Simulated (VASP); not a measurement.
# HBr (Fmmm) in VASP: further runs

The runs below take HBr through single point, with r2SCAN.

All numbers are computed with VASP 6.6.1; they aren't measurements. Logs are shortened: lines on timing, memory, paths and dates and some standing lists are left out, and cuts for length are marked.

## Step 1: Starting point

The structure is orthorhombic, space group Fmmm (No. 69). Conventional cell: a = 5.555 Å, b = 5.640 Å, c = 6.063 Å, α = 90.00°, β = 90.00°, γ = 90.00°. Br (site symmetry mmm) is surrounded by 6 H at 2.78 to 3.03 Å. Around H (site symmetry mmm) lie 6 Br at 2.78 to 3.03 Å.

## Step 2: Single point, r2SCAN

The input, INCAR:

```
  PREC = Accurate
  ENCUT = 800
  EDIFF = 1E-6
  ISMEAR = 0
  SIGMA = 0.05
  LREAL = F
  LASPH = T
  NELM = 100
  ALGO = Normal
  ISIF = 2
  LWAVE = F
  LCHARG = F
  METAGGA = R2SCAN
  LMIXTAU = T
  NBANDS = 11
  ADDGRID = F
```

The input, KPOINTS:

```
regular mesh
0
Gamma
  2 2 2
```

The input, POSCAR:

```
HBr
1.0
    0.0000000000      2.8200000000      3.0315000000
    2.7775000000      0.0000000000      3.0315000000
    2.7775000000      2.8200000000      0.0000000000
Br H
1 1
Direct
    0.5164780000      0.4925340000      0.5064700000
   -0.0340740000      0.0158880000      0.0072990000
```

Potentials or basis: VASP PAW PBE potentials, release 64 (Br, H_h).

Started as:

```
$ cat potpaw_PBE.64/Br/POTCAR potpaw_PBE.64/H_h/POTCAR > POTCAR
$ mpirun -np 1 vasp_std > vasp.out
```

OUTCAR:

```text
PREC = Accurate
   ENCUT = 800
   EDIFF = 1E-6
   ISMEAR = 0
   LREAL = F
   LASPH = T
   NELM = 100
   ISIF = 2
   METAGGA = R2SCAN

 Found      8 irreducible k-points:

 Following reciprocal coordinates:
            Coordinates               Weight
  0.000000  0.000000  0.000000      1.000000
  0.500000  0.000000  0.000000      1.000000
  0.500000  0.500000  0.500000      1.000000
  0.000000  0.000000  0.500000      1.000000
  0.000000  0.500000  0.000000      1.000000
  0.500000  0.500000  0.000000      1.000000
   k-points           NKPTS =      8   k-points in BZ     NKDIM =      8   number of bands    NBANDS=     11
   number of dos      NEDOS =    301   number of ions     NIONS =      2
   total plane-waves  NPLWV =  64000
   dimension x,y,z NGX =    40 NGY =   40 NGZ =   40
   dimension x,y,z NGXF=    80 NGYF=   80 NGZF=   80
   ions per type =               1   1
   NGX,Y,Z   is equivalent  to a cutoff of  16.06, 16.17, 16.80 a.u.
   NGXF,Y,Z  is equivalent  to a cutoff of  32.12, 32.35, 33.60 a.u.
 SYSTEM =  unknown system
   PREC   = accura    normal or accurate (medium, high low for compatibility)
   ISTART =      0    job   : 0-new  1-cont  2-samecut
   ICHARG =      2    charge: 1-file 2-atom 10-const
   ISPIN  =      1    spin polarized calculation?
   LNONCOLLINEAR =      F non collinear calculations
   LSORBIT =      F    spin-orbit coupling
   LASPH  =      T    aspherical Exc in radial PAW
   ENCUT  =  800.0 eV  58.80 Ry    7.67 a.u.   9.55  9.48  9.13*2*pi/ulx,y,z
   NELM   =    100;   NELMIN=  2; NELMDL= -5     # of ELM steps
   EDIFF  = 0.1E-05   stopping-criterion for ELM
   LREAL  =      F    real-space projection
   EDIFFG = 0.1E-04   stopping-criterion for IOM
   NSW    =      0    number of steps for IOM
   IBRION =     -1    ionic relax: 0-MD 1-quasi-New 2-CG
   NFREE  =      0    steps in history (QN), initial steepest desc. (CG)
   ISIF   =      2    stress and relaxation
   ISYM   =      2    0-nonsym 1-usesym 2-fastsym
   POTIM  = 0.5000    time-step for ionic-motion
   TEBEG  =    0.0;   TEEND  =   0.0 temperature during run
   PSTRESS=    0.0 pullay stress
   NELECT =       8.0000    total number of electrons
   NUPDOWN=      -1.0000    fix difference up-down
   EMIN   =  10.00;   EMAX   =-10.00  energy-range for DOS
   EFERMI =   0.00;   METHOD = LEGACY
   ISMEAR =     0;   SIGMA  =   0.05  broadening in eV -4-tet -1-fermi 0-gaus
   EFERMI_NEDOS =   21; number of points for ismear=-14 and -15
   IALGO  =     38    algorithm
   IMIX   =      4    mixing-type and parameters
     AMIX     =   0.40;   BMIX     =  1.00
     AMIX_MAG =   1.60;   BMIX_MAG =  1.00
  volume/ion in A,a.u.               =      23.74       160.23
  Fermi-wavevector in a.u.,A,eV,Ry     =   0.904152  1.708599 11.122628  0.817490
  Thomas-Fermi vector in A             =   2.027564
   LORBIT       =      0    0 simple, 1 ext, 2 COOP (PROOUT), +10 PAW based schemes
   METAGGA = R2SCAN    functional components
   LHFCALC =     F    Hartree Fock is set to
   AEXX    =    0.0000 exact exchange contribution
   IVDW    =     0    specifies the selected vdW correction
   LEPSILON=     F    determine dielectric tensor
   LRPA    =     F    only Hartree local field effects (RPA)
 non-spin polarized calculation
 Gauss-broadening in eV      SIGMA  =   0.05
  energy-cutoff  :      800.00
  volume of cell :       47.49
 maximum number of plane-waves:      2446
 NGX is ok and might be reduce to    40
   NGX = 19   NGY = 19   NGZ = 19

 number of electron       8.0000000 magnetization

 Free energy of the ion-electron system (eV)
  ---------------------------------------------------
  ext. energy  EPLUGINS =         0.00000000
  ---------------------------------------------------
  free energy    TOTEN  =       -13.42377672 eV

  energy without entropy =      -13.41068581  energy(sigma->0) =      -13.41723126

 E-fermi :  -2.3433     XC(G=0):  -7.8740

 val. band max:       -2.3476617112   @ k =   0.0000   0.5000   0.5000
 cond. band min:      -2.3427119190   @ k =   0.0000   0.0000   0.0000
 fundamental gap:      0.0049497922
 Fermi energy:        -2.3432699220

 k-point     1 :       0.0000    0.0000    0.0000
  band No.  band energies     occupation
      1     -16.1183      2.00000
      2      -2.6477      2.00000
      3      -2.3427      0.98741
      4      -2.3201      0.51230
      5      -2.0952      0.00000
      6       8.4048      0.00000
      7       9.4856      0.00000
      8       9.9537      0.00000
      9      10.0185      0.00000
     10      12.0044      0.00000
     11      12.7910      0.00000

 k-point     2 :       0.5000    0.0000    0.0000
  band No.  band energies     occupation
      1     -15.7677      2.00000
      2      -5.4527      2.00000
      3      -2.6633      2.00000
      4      -2.4435      1.99540
      5       0.0506      0.00000
      6       5.5062      0.00000
      7       8.2582      0.00000
      8       8.8258      0.00000
      9      11.8974      0.00000
     10      14.1885      0.00000
     11      14.7799      0.00000

 k-point     3 :       0.5000    0.5000    0.5000
  band No.  band energies     occupation
      1     -15.7657      2.00000
      2      -5.4728      2.00000
      3      -2.6578      2.00000
      4      -2.4589      1.99892
      5       0.0979      0.00000
      6       5.4714      0.00000
      7       8.2586      0.00000
      8       8.8626      0.00000
      9      11.9402      0.00000
     10      14.1688      0.00000
     11      14.7835      0.00000

 k-point     4 :       0.0000    0.0000    0.5000
  band No.  band energies     occupation
      1     -15.7650      2.00000
      2      -5.4825      2.00000
      3      -2.6511      2.00000
      4      -2.4620      1.99921
      5       0.1110      0.00000
      6       5.4566      0.00000
      7       8.2715      0.00000
      8       8.8694      0.00000
      9      11.9540      0.00000
     10      14.1596      0.00000
     11      14.7807      0.00000

 k-point     5 :       0.0000    0.5000    0.0000
  band No.  band energies     occupation
      1     -15.7655      2.00000
      2      -5.4842      2.00000
      3      -2.6482      2.00000
      4      -2.4460      1.99632
      5       0.0879      0.00000
      6       5.4686      0.00000
      7       8.2887      0.00000
      8       8.8503      0.00000
      9      11.9368      0.00000
     10      14.1657      0.00000
     11      14.7704      0.00000

 k-point     6 :       0.5000    0.5000    0.0000
  band No.  band energies     occupation
      1     -15.7387      2.00000
      2      -4.2663      2.00000
      3      -3.0961      2.00000
      4      -2.9275      2.00000
      5      -2.2326      0.00174
      6       6.9033      0.00000
      7       9.8762      0.00000
      8      12.0513      0.00000
      9      13.1462      0.00000
     10      13.4682      0.00000
     11      14.6799      0.00000

 [... further k-points ...]

------------------------ aborting loop because EDIFF is reached ----------------------------------------

  FORCE on cell =-STRESS in cart. coord.  units (eV):
  Direction    XX          YY          ZZ          XY          YZ          ZX
  --------------------------------------------------------------------------------------
  -------------------------------------------------------------------------------------
  Total       -1.6371317     -1.7059643     -0.1845793     -0.0475490      0.0549416     -0.0265209
  in kB      -55.2336142    -57.5558897     -6.2273430     -1.6042102      1.8536214     -0.8947628
  external PRESSURE =     -39.6722823 kB  Pullay stress =       0.0000000 kB

 VOLUME and BASIS-vectors are now :
 -----------------------------------------------------------------------------
  energy-cutoff  :      800.00
  volume of cell :       47.49
      direct lattice vectors                 reciprocal lattice vectors
     0.000000000  2.820000000  3.031500000    -0.180018002  0.177304965  0.164934851
     2.777500000  0.000000000  3.031500000     0.180018002 -0.177304965  0.164934851
     2.777500000  2.820000000  0.000000000     0.180018002  0.177304965 -0.164934851

 POSITION                                       TOTAL-FORCE (eV/Angst)
 -----------------------------------------------------------------------------------
      2.77473      2.88471      3.05882        -0.493622      0.889600      0.137608
      0.06440      2.74449      2.97637         0.493622     -0.889600     -0.137608
 -----------------------------------------------------------------------------------
    total drift:                               -0.000051      0.000110      0.000020

  FREE ENERGIE OF THE ION-ELECTRON SYSTEM (eV)
  ---------------------------------------------------
  free  energy   TOTEN  =       -13.4237767158 eV

  energy  without entropy=      -13.4106858101  energy(sigma->0) =      -13.41723126
```

It took 36 s on 1 thread of Intel Xeon Platinum 8488C (Sapphire Rapids), shared host; peak memory 0.24 GiB.

The run converged, but some of its settings lie outside the range that counts as converged, so its numbers aren't taken as properties of the crystal.

Results:

```yaml
Free_energy: -13.4238 eV
Largest_force: 1.027 eV/Å
Band_gap_on_the_k_mesh: none (metal or under the smearing width)
```

Caveat: the k mesh is coarse (spacing up to 0.95 Å⁻¹), so the values aren't converged; the cutoff is under 1.25 times the usual one of these potentials, so pressure, stress and relaxed cells hold a basis-set (Pulay) error; the PAW data sets were made with another functional, which shifts forces and pressure a little.

## Step 3: Single point, r2SCAN

Edit INCAR of step 2 so:

```diff
@@ -1,3 +1,3 @@
   PREC = Accurate
-  ENCUT = 800
+  ENCUT = 900
   EDIFF = 1E-6
```

KPOINTS is that of step 2.

The input, POSCAR:

```
HBr
1.0
    0.0000000000      2.8200000000      3.0315000000
    2.7775000000      0.0000000000      3.0315000000
    2.7775000000      2.8200000000      0.0000000000
Br H
1 1
Direct
    0.5000000000      0.5000000000      0.5000000000
    0.0000000000      0.0000000000      0.0000000000
```

Potentials or basis: VASP PAW PBE potentials, release 64 (Br, H_h).

Started as:

```
$ cat potpaw_PBE.64/Br/POTCAR potpaw_PBE.64/H_h/POTCAR > POTCAR
$ mpirun -np 1 vasp_std > vasp.out
```

It took 42 s on 1 thread of Intel Xeon Platinum 8488C (Sapphire Rapids), shared host; peak memory 0.26 GiB.

The run converged, but some of its settings lie outside the range that counts as converged, so its numbers aren't taken as properties of the crystal.

Results:

| Property | Result |
| --- | --- |
| Free energy | -13.3194 eV |
| Pressure | -4.6 GPa |
| Band gap on the k mesh | none (metal or under the smearing width) |

Caveat: the k mesh is coarse (spacing up to 0.95 Å⁻¹), so the values aren't converged; the PAW data sets were made with another functional, which shifts forces and pressure a little.

## Step 4: Single point, r2SCAN

INCAR is that of step 3.

KPOINTS is that of step 3.

The input, POSCAR:

```
HBr
1.0
    0.0000000000      2.8200000000      3.0315000000
    2.7775000000      0.0000000000      3.0315000000
    2.7775000000      2.8200000000      0.0000000000
Br H
1 1
Direct
    0.5164780000      0.4925340000      0.5064700000
   -0.0340740000      0.0158880000      0.0072990000
```

Potentials or basis: VASP PAW PBE potentials, release 64 (Br, H_h).

Started as:

```
$ cat potpaw_PBE.64/Br/POTCAR potpaw_PBE.64/H_h/POTCAR > POTCAR
$ mpirun -np 1 vasp_std > vasp.out
```

OUTCAR:

```text
PREC = Accurate
   ENCUT = 900
   EDIFF = 1E-6
   ISMEAR = 0
   LREAL = F
   LASPH = T
   NELM = 100
   ISIF = 2
   METAGGA = R2SCAN

 Found      8 irreducible k-points:

 Following reciprocal coordinates:
            Coordinates               Weight
  0.000000  0.000000  0.000000      1.000000
  0.500000  0.000000  0.000000      1.000000
  0.500000  0.500000  0.500000      1.000000
  0.000000  0.000000  0.500000      1.000000
[... 160 lines left out ...]

 [... further k-points ...]

------------------------ aborting loop because EDIFF is reached ----------------------------------------

  FORCE on cell =-STRESS in cart. coord.  units (eV):
  Direction    XX          YY          ZZ          XY          YZ          ZX
  --------------------------------------------------------------------------------------
  -------------------------------------------------------------------------------------
  Total       -1.6354655     -1.7049980     -0.1825937     -0.0477455      0.0550041     -0.0264949
  in kB      -55.1773999    -57.5232885     -6.1603523     -1.6108393      1.8557302     -0.8938876
  external PRESSURE =     -39.6203469 kB  Pullay stress =       0.0000000 kB

 VOLUME and BASIS-vectors are now :
 -----------------------------------------------------------------------------
  energy-cutoff  :      900.00
  volume of cell :       47.49
      direct lattice vectors                 reciprocal lattice vectors
     0.000000000  2.820000000  3.031500000    -0.180018002  0.177304965  0.164934851
     2.777500000  0.000000000  3.031500000     0.180018002 -0.177304965  0.164934851
     2.777500000  2.820000000  0.000000000     0.180018002  0.177304965 -0.164934851

 POSITION                                       TOTAL-FORCE (eV/Angst)
 -----------------------------------------------------------------------------------
      2.77473      2.88471      3.05882        -0.492961      0.888985      0.137260
      0.06440      2.74449      2.97637         0.492961     -0.888985     -0.137260
 -----------------------------------------------------------------------------------
    total drift:                                0.000005     -0.000012      0.000001

  FREE ENERGIE OF THE ION-ELECTRON SYSTEM (eV)
  ---------------------------------------------------
  free  energy   TOTEN  =       -13.4237958539 eV

  energy  without entropy=      -13.4107139437  energy(sigma->0) =      -13.41725490
```

stdout:

```text
POSCAR found type information on POSCAR BrH
 POSCAR found :  2 types and       2 ions
 scaLAPACK will be used
 -----------------------------------------------------------------------------
|                                                                             |
|                                                                             |
|     You enforced a specific xc type in the INCAR file but a different       |
|     I HOPE YOU KNOW WHAT YOU ARE DOING!                                     |
|                                                                             |
 -----------------------------------------------------------------------------

 LDA part: xc-table for (None), standard interpolation
 POSCAR, INCAR and KPOINTS ok, starting setup
 FFT: planning ... GRIDC
 FFT: planning ... GRID_SOFT
 FFT: planning ... GRID
 WAVECAR not read
 entering main loop
```

Run time: 39 s. Hardware: 1 thread of Intel Xeon Platinum 8488C (Sapphire Rapids), shared host; peak memory 0.24 GiB.

These settings aren't checked as converged: the numbers below hold their error.

What came out:

| Quantity | Value |
| --- | --- |
| Free energy | -13.4238 eV |
| Pressure | -4.0 GPa |
| Largest force | 1.026 eV/Å |
| Band gap on the k mesh | none (metal or under the smearing width) |

Caveat: the k mesh is coarse (spacing up to 0.95 Å⁻¹), so the values aren't converged; the PAW data sets were made with another functional, which shifts forces and pressure a little.

## Step 5: Single point, r2SCAN

Edit INCAR of step 4 so:

```diff
@@ -1,3 +1,3 @@
   PREC = Accurate
-  ENCUT = 900
+  ENCUT = 1100
   EDIFF = 1E-6
```

KPOINTS is that of step 4.

The input, POSCAR:

```
HBr
1.0
    0.0000000000      2.8200000000      3.0315000000
    2.7775000000      0.0000000000      3.0315000000
    2.7775000000      2.8200000000      0.0000000000
Br H
1 1
Direct
    0.5000000000      0.5000000000      0.5000000000
    0.0000000000      0.0000000000      0.0000000000
```

Started as:

```
$ cat potpaw_PBE.64/Br/POTCAR potpaw_PBE.64/H_h/POTCAR > POTCAR
$ mpirun -np 1 vasp_std > vasp.out
```

Run time: 61 s. Hardware: 1 thread of Intel Xeon Platinum 8488C (Sapphire Rapids), shared host; peak memory 0.35 GiB.

These settings aren't checked as converged: the numbers below hold their error.

What came out:

```yaml
Free_energy: -13.3198 eV
Pressure: -4.8 GPa
Band_gap_on_the_k_mesh: none (metal or under the smearing width)
```

Caveat: the k mesh is coarse (spacing up to 0.95 Å⁻¹), so the values aren't converged; the PAW data sets were made with another functional, which shifts forces and pressure a little.

## Step 6: Single point, r2SCAN

INCAR is that of step 5.

KPOINTS is that of step 5.

The input, POSCAR:

```
HBr
1.0
    0.0000000000      2.8200000000      3.0315000000
    2.7775000000      0.0000000000      3.0315000000
    2.7775000000      2.8200000000      0.0000000000
Br H
1 1
Direct
    0.5164780000      0.4925340000      0.5064700000
   -0.0340740000      0.0158880000      0.0072990000
```

Potentials or basis: VASP PAW PBE potentials, release 64 (Br, H_h).

Started as:

```
$ cat potpaw_PBE.64/Br/POTCAR potpaw_PBE.64/H_h/POTCAR > POTCAR
$ mpirun -np 1 vasp_std > vasp.out
```

It took 56 s on 1 thread of Intel Xeon Platinum 8488C (Sapphire Rapids), shared host; peak memory 0.33 GiB.

These settings aren't checked as converged: the numbers below hold their error.

Results:

```yaml
Free_energy: -13.4243 eV
Pressure: -3.9 GPa
Largest_force: 1.025 eV/Å
Band_gap_on_the_k_mesh: none (metal or under the smearing width)
```

Caveat: the k mesh is coarse (spacing up to 0.95 Å⁻¹), so the values aren't converged; the PAW data sets were made with another functional, which shifts forces and pressure a little.
